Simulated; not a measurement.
The system is Se.

```
CELL_PARAMETERS angstrom
4.36620 0.00000 0.00000
-2.18310 3.78124 0.00000
0.00000 0.00000 4.95360
ATOMIC_POSITIONS crystal
Se 0.77460 0.77460 0.00000
Se 0.00000 0.22540 0.66667
Se 0.22540 0.00000 0.33333
```

| Item | Value |
| --- | --- |
| Program | unnamed code |
| Task | relaxation of cell and atoms |
| Functional | RPBE |
| Dispersion | D4 |
| Potentials or basis | built-in PAW |
| Cutoff | 420 eV (not typed: the program's choice for these potentials) |
| k mesh | 7 × 7 × 6 |
| Occupations | fermi-dirac, width 0.05 eV |
| Spin | no spin polarisation |

At the start: volume 27.26 Å³/atom.

Task: Where does the relaxation end?

Result: It ends after 6 steps and the volume is 22.89 Å³/atom (-16.0 %); space group P3_121 (No. 152, to 0.05 Å).

Step by step:
```
step  energy change (eV)  largest force (eV/Å)  volume (Å³)
   1              0.0000                0.4941        81.78
   2             -0.1113                0.2827        72.86
   3             -0.1730                0.1072        68.70
   4             -0.1811                0.0304        67.84
   5             -0.1825                0.0024        68.68
   6             -0.1821                0.0025        68.68
```

Final structure:
```xyz
3
Lattice="3.9175 0.0000 0.0000 -1.9588 3.3927 0.0000 0.0000 0.0000 5.1676" Properties=species:S:1:pos:R:3 pbc="T T T"
Se    1.4518    2.5145    0.0000
Se   -0.5070    0.8781    3.4451
Se    1.0140    0.0000    1.7225
```

Caveat: the volume moved by over 15 %; the plane-wave basis is chosen anew once the cell has moved, so the energies of steps on either side of that aren't comparable; the volume moved by -16 % from the deposited cell, more than functionals usually miss; the PAW data sets come from PBE, with cores solved anew for the run's functional, which leaves a small shift of forces and pressure.

Time and hardware: the RPBE+D4 cell relaxation behind this (3 atoms in its input) took 67 s (wall time) on 2 threads of Intel Xeon at 2.5 GHz (Skylake/Cascade Lake), with a peak memory of 0.4 GiB. Command: `dft run input.yaml --threads 2 --pin off --max-ram 5632MiB --backend cpu --events-out ev --progress --plain --runs-dir out`. The host was shared, and the program was a development build.
